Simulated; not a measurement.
# Ga2Se3: a trial structure relaxed, part 4 of 4

Aim: relax Ga2Se3 from this start, structure reported for this formula (Cc, No. 9), and see where it ends.

DFT PBE, scalar-relativistic, plane waves, PAW. The steps go on from the part before.

## Step 5: Variant: occupations.width 0.3

File input.yaml:

```yaml
crystal:
  lattice:
    - [3.4018657094, -5.9922024438, 0.0003029679]
    - [3.4018657094, 5.9922024438, 0.0003029679]
    - [-2.1575756365, 0.0, 6.4147483883]
  atoms:
    - { symbol: Ga, position: [0.2806886852, 0.7824010909, 0.0049655706] }
    - { symbol: Ga, position: [0.7824010909, 0.2806886852, 0.5049655706] }
    - { symbol: Ga, position: [0.5844180215, 0.4140547446, 0.0008741584] }
    - { symbol: Ga, position: [0.4140547446, 0.5844180215, 0.5008741584] }
    - { symbol: Se, position: [0.9013616634, 0.3863440233, 0.8921753253] }
    - { symbol: Se, position: [0.3863440233, 0.9013616634, 0.3921753253] }
    - { symbol: Se, position: [0.584986408, 0.7405020483, 0.8867149412] }
    - { symbol: Se, position: [0.7405020483, 0.584986408, 0.3867149412] }
    - { symbol: Se, position: [0.2189078363, 0.0467354784, 0.8628700044] }
    - { symbol: Se, position: [0.0467354784, 0.2189078363, 0.3628700044] }
basis:
  ecutwfc: 420
kpoints:
  mp_grid: { grid: [6, 6, 4] }
hamiltonian:
  xc: pbe
scf:
  occupations: { method: gaussian, width: 0.3 }
output:
  forces: true
  eigenvalues: true
  stress: true
```

The run is started by

```sh
> dft run input.yaml --threads 4 --pin off --max-ram 10240MiB --backend cpu --events-out ev --progress --plain --runs-dir out
```

Output:

```text
Warning: RAYON_NUM_THREADS=4 ignored (pool sized by the plan → 4); use --threads N
Engine: dft, x86_64-unknown-linux-gnu
Pseudopotentials: kind: paw
Pseudopotential: Ga, paw, valence charge 13, recommended cutoff 420 eV (normal), Ga.paw
Pseudopotential: Se, paw, valence charge 16, recommended cutoff 420 eV (normal), Se.paw
Functional definition: PBE
  parameter kappa = 0.804
  parameter beta = 0.06672455060314922
  exchange = pbe_x(kappa = kappa, mu = beta*pi^2/3)
  correlation = pbe_c(beta = beta)
Crystal: 10 atoms, lattice volume = 261.533 Å³
Basis set: ecut = 420 eV, 5109 PW (Γ), exchange–correlation on 96×96×96 points (8 copies of the dense FFT grid, shifted against one another)
Bands: 89, of which v1, the nominal top of the filled ones, is band 74 counted from 1 (73 counted from 0)
Symmetry: 2 space group operations
Space group: Cc (ITA 9), of the structure as read, at distance tolerance 6.4e-5 Å
k-points: 47 of 144 (time reversal used)
Non-local potential: Ga, projectors of the file, l = 0: 2, l = 1: 2, l = 2: 3, l = 3: 1
Non-local potential: Se, projectors of the file, l = 0: 2, l = 1: 2, l = 2: 3, l = 3: 1
PAW form: soft (Blöchl's): semilocal exchange-correlation on the pseudo side does not see the compensation charge
PAW one-centre angular grid: Ga, 590 points (default); XC on 64 Gauss nodes
PAW one-centre angular grid: Se, 590 points (default); XC on 64 Gauss nodes
Initial density: superposition of atomic densities (neutral atoms: chi_scale 0, normalization atom), corrected by the library's trained network
Initial wavefunctions: pseudopotential atomic-orbital guess
Functional: x = pbe(κ = 0.804, μ = 0.2195149727645171), c = pbe(β = 0.06672455060314922)
SCF iter   1: F=—  HF=-47952.438886 eV  |F-HF|=—  |Δ(HF+E_count)|=         —  Δρ=8.00e-4  dr2=1.59e-3  ethr=1.77e-3  ⟨swp⟩=5.1  Hψ=14159  notcnv=0
preconditioner: auto → Resta (q_TF=auto, 2.481 Å⁻¹)  ε∞=3.3  [insulator: Δε(μ)=1.038 eV  Ē_g=14.087 eV  σ=0.300 eV  W_gap=0.98  n_scr=68 (ndim 8)  ℏωp=21.5 eV  f_vac=0.108  D(μ)=0.01/eV (n_scr^D=0)  ε∞_Penn≈3.3]
SCF iter   2: F=—  HF=-47952.436254 eV  |F-HF|=—  |Δ(HF+E_count)|=   2.63e-3  Δρ=5.51e-4  dr2=5.40e-4  ethr=1.07e-6  ⟨swp⟩=2.0  Hψ=6909  notcnv=0
SCF iter   3: F=—  HF=-47952.436508 eV  |F-HF|=—  |Δ(HF+E_count)|=   2.54e-4  Δρ=2.11e-4  dr2=1.02e-4  ethr=3.65e-7  ⟨swp⟩=2.0  Hψ=5847  notcnv=0
automatic band count: iteration 3 solves 86 bands in place of 89: the levels show a gap, and the empty bands left out lie too high to hold charge; the band table lists the bands solved (type scf.n_extra_bands for more)
SCF iter   4: F=—  HF=-47952.436625 eV  |F-HF|=—  |Δ(HF+E_count)|=   1.18e-4  Δρ=6.53e-5  dr2=1.32e-5  ethr=6.90e-8  ⟨swp⟩=2.0  Hψ=5848  notcnv=0
SCF iter   5: F=—  HF=-47952.436690 eV  |F-HF|=—  |Δ(HF+E_count)|=   6.50e-5  Δρ=2.95e-5  dr2=2.58e-6  ethr=8.90e-9  ⟨swp⟩=2.0  Hψ=7070  notcnv=0
SCF iter   6: F=—  HF=-47952.436693 eV  |F-HF|=—  |Δ(HF+E_count)|=   2.67e-6  Δρ=9.73e-6  dr2=4.01e-7  ethr=1.74e-9  ⟨swp⟩=2.0  Hψ=7070  notcnv=0
SCF iter   7: F=-47952.436693 eV  HF=-47952.436693 eV  |F-HF|=2.98e-8  |Δ(HF+E_count)|=   7.71e-8  Δρ=3.89e-6  dr2=3.93e-8  ethr=6.76e-11  ⟨swp⟩=9.0  Hψ=17954  notcnv=0
SCF 1 converged in 7 iterations: F = -47952.436693 eV  dr2 = 3.93e-8
SCF converged after 7 iterations
Free energy (F): -47952.436693 eV
Harris-Foulkes:  -47952.436693 eV  (|F-HF|=2.98e-8)
Internal energy: -47952.436392 eV  (E = F + TS)
E sigma→0 (E₀):  -47952.436543 eV
Entropy (-TS):   -0.000301 eV (-0.030 meV/atom)
Fermi energy:    6.810388 eV
--- Per-component energies (eV) ---
  E_band       = -2755.767418
  E_kinetic    = 1167.434838
  E_local      = -24339.317965  (includes V_loc(G=0)·N_el)
  E_nonlocal   = -1869.976254
  E_hartree    = 11721.870610
  E_xc         = -897.177577
  E_vxc        = -815.089929  (∫ρ·V_xc dr)
  E_paw        = -19429.617714  (= ΣΔE_a)
  E_vpaw       = -342.551618  (= ΣTr[D̂ρ^β])
  E_aug_tail   = -0.003983  (compensation charges beyond the density's cutoff)
  E_ewald      = -14305.648348
  E_smearing   = -0.000301  (= −TS)
  E_closure    = 0.000000  (closes the sum)
  Σ components = -47952.436693   (vs F -47952.436693, Δ=0.00e0)
--- Forces (eV/Å), atoms counted from 1 ---
  atom   1  Ga     0.00307229    -0.00676713     0.00700791
  atom   2  Ga     0.00307229     0.00676713     0.00700791
  atom   3  Ga    -0.00980295    -0.00576343     0.00891019
  atom   4  Ga    -0.00980295     0.00576343     0.00891019
  atom   5  Se    -0.00369166    -0.00363802    -0.00302722
  atom   6  Se    -0.00369166     0.00363802    -0.00302722
  atom   7  Se     0.00326135     0.00819633    -0.00719975
  atom   8  Se     0.00326135    -0.00819633    -0.00719975
  atom   9  Se     0.00716814     0.00283430    -0.00566608
  atom  10  Se     0.00716814    -0.00283430    -0.00566608
  max |Σ_I F_I| component: 5.01e-5 eV/Å
--- Stress (GPa, compression-positive) ---
        0.007803      -0.000000      -0.009264
       -0.000000       0.018433       0.000000
       -0.009264       0.000000      -0.027385
  P = ⅓ Tr σ = -0.0004 GPa (-0.004 kbar)
--- Band table (eV; the first three rows and the last of 47) ---
  k-point 0: bands = ["-41.2211", "-41.2211", "-41.2208", "-41.2206", "-41.1935", "-41.1934", "-41.1924", "-41.1922", "-41.1508", "-41.1508", "-41.1472", "-41.1472", "-41.1251", "-41.1249", "-41.1173", "-41.1172", "-41.1143", "-41.1143", "-41.0908", "-41.0907", "-40.5086", "-40.5086", "-40.5060", "-40.5060", "-40.3808", "-40.3808", "-40.3415", "-40.3415", "-40.3147", "-40.3146", "-8.7483", "-8.7271", "-8.7230", "-8.7018", "-8.6651", "-8.5765", "-8.5724", "-8.5672", "-8.5636", "-8.5554", "-8.5419", "-8.5401", "-8.5202", "-8.5153", "-8.5084", "-8.5059", "-8.4996", "-8.4979", "-8.4937", "-8.4886", "-7.4979", "-6.2268", "-6.1348", "-6.0779", "-5.5896", "-5.4778", "-0.4045", "-0.3119", "-0.2377", "1.7504", "2.3044", "2.4211", "2.4897", "3.0041", "3.2413", "3.6936", "3.7497", "4.1484", "4.6883", "5.1597", "5.3291", "5.6931", "6.0117", "6.2193", "7.2599", "7.9282", "8.7106", "9.2390", "10.5731", "10.7424", "10.7776", "10.9940", "11.1438", "11.4128", "11.5477", "11.7064"]
  k-point 1: bands = ["-41.2211", "-41.2211", "-41.2208", "-41.2206", "-41.1934", "-41.1934", "-41.1924", "-41.1923", "-41.1508", "-41.1508", "-41.1472", "-41.1472", "-41.1250", "-41.1249", "-41.1173", "-41.1173", "-41.1143", "-41.1143", "-41.0907", "-41.0907", "-40.5086", "-40.5086", "-40.5060", "-40.5060", "-40.3808", "-40.3808", "-40.3415", "-40.3415", "-40.3146", "-40.3146", "-8.7391", "-8.7261", "-8.7248", "-8.7046", "-8.6604", "-8.5987", "-8.5703", "-8.5678", "-8.5642", "-8.5570", "-8.5408", "-8.5402", "-8.5200", "-8.5166", "-8.5067", "-8.5055", "-8.5008", "-8.4991", "-8.4934", "-8.4895", "-7.3407", "-6.4626", "-6.1251", "-6.0850", "-5.5656", "-5.4918", "-0.3984", "-0.3494", "0.1935", "1.6903", "2.1697", "2.5301", "2.6883", "2.7633", "3.3057", "3.5301", "3.7367", "4.2114", "4.7178", "4.9746", "5.2590", "5.4026", "5.8212", "5.9532", "8.0242", "8.0650", "8.8952", "9.0918", "10.2894", "10.6579", "10.7639", "11.1764", "11.3829", "11.5190", "11.6948", "11.8902"]
  k-point 2: bands = ["-41.2211", "-41.2211", "-41.2207", "-41.2207", "-41.1934", "-41.1934", "-41.1923", "-41.1923", "-41.1508", "-41.1508", "-41.1472", "-41.1472", "-41.1250", "-41.1250", "-41.1173", "-41.1173", "-41.1143", "-41.1143", "-41.0907", "-41.0907", "-40.5086", "-40.5086", "-40.5060", "-40.5060", "-40.3808", "-40.3808", "-40.3415", "-40.3415", "-40.3146", "-40.3146", "-8.7288", "-8.7288", "-8.7151", "-8.7151", "-8.6396", "-8.6396", "-8.5670", "-8.5670", "-8.5618", "-8.5618", "-8.5399", "-8.5399", "-8.5188", "-8.5188", "-8.5050", "-8.5050", "-8.5012", "-8.5012", "-8.4918", "-8.4918", "-6.9370", "-6.9370", "-6.1037", "-6.1037", "-5.5259", "-5.5259", "-0.3895", "-0.3895", "1.1091", "1.1091", "2.3267", "2.3267", "2.7526", "2.7526", "3.4690", "3.4690", "3.7402", "3.7402", "4.7875", "4.7875", "5.2844", "5.2844", "5.8267", "5.8267", "8.2701", "8.2701", "8.9345", "8.9345", "10.5696", "10.5696", "11.1250", "11.1250", "11.5615", "11.5615", "11.8440", "11.8440"]
  k-point 46: bands = ["-41.2211", "-41.2211", "-41.2207", "-41.2207", "-41.1934", "-41.1934", "-41.1923", "-41.1923", "-41.1508", "-41.1508", "-41.1472", "-41.1472", "-41.1250", "-41.1250", "-41.1173", "-41.1173", "-41.1143", "-41.1143", "-41.0907", "-41.0907", "-40.5086", "-40.5086", "-40.5060", "-40.5060", "-40.3808", "-40.3808", "-40.3415", "-40.3415", "-40.3146", "-40.3146", "-8.7267", "-8.7267", "-8.7125", "-8.7125", "-8.6544", "-8.6544", "-8.5637", "-8.5637", "-8.5535", "-8.5535", "-8.5440", "-8.5440", "-8.5203", "-8.5203", "-8.5092", "-8.5092", "-8.4973", "-8.4973", "-8.4908", "-8.4908", "-6.5737", "-6.5737", "-6.4579", "-6.4579", "-5.6486", "-5.6486", "0.0623", "0.0623", "0.6142", "0.6142", "2.6413", "2.6413", "3.3761", "3.3761", "3.6073", "3.6073", "3.9815", "3.9815", "4.3499", "4.3499", "4.5970", "4.5970", "5.5249", "5.5249", "8.8127", "8.8127", "8.9158", "8.9158", "9.9155", "9.9155", "10.3974", "10.3974", "11.2456", "11.2456", "12.0636", "12.0636"]
```

Wall time 27 s (4 threads of Intel Xeon Platinum 8259CL at 2.50GHz (Skylake/Cascade Lake), shared host); peak memory 1.2 GiB.

```tsv
run	ending	energy change	pressure (GPa)	gap (eV)	force (eV/Å)	cycles	time
step 4	converged	0	0.0	1.04	0.01	-	1.8 min
variant	converged	0.0 meV/atom (σ→0)	0.0	1.04	0.01	7	27 s
```

Changing the smearing leaves the energy as it was (0.0 meV/atom).

## Step 6: Results

What follows sums up all 4 parts. Changes of volume or cell count from the first structure of part 1.

Formation energies count from the elements, computed with the same settings in runs not shown here.

| quantity | value |
| --- | --- |
| cell (conventional) | a = 6.804 Å, b = 11.984 Å, c = 6.768 Å, α = 90.00°, β = 108.59°, γ = 90.00° |
| space group | Cc (No. 9) |
| volume | 26.15 Å³/atom |
| gap on the mesh | 1.04 eV |
| formation energy from the elements | -0.588 eV/atom |

In words: The space group stayed Cc, and from the first guess the volume went from 24.56 to 26.15 Å³/atom. With -0.59 eV/atom it lies under the elements, which doesn't yet make it stable against other compounds of them.

The gaps are Kohn-Sham values of a semilocal functional, not quasiparticle or optical gaps. Such gaps usually fall short of the measured ones.
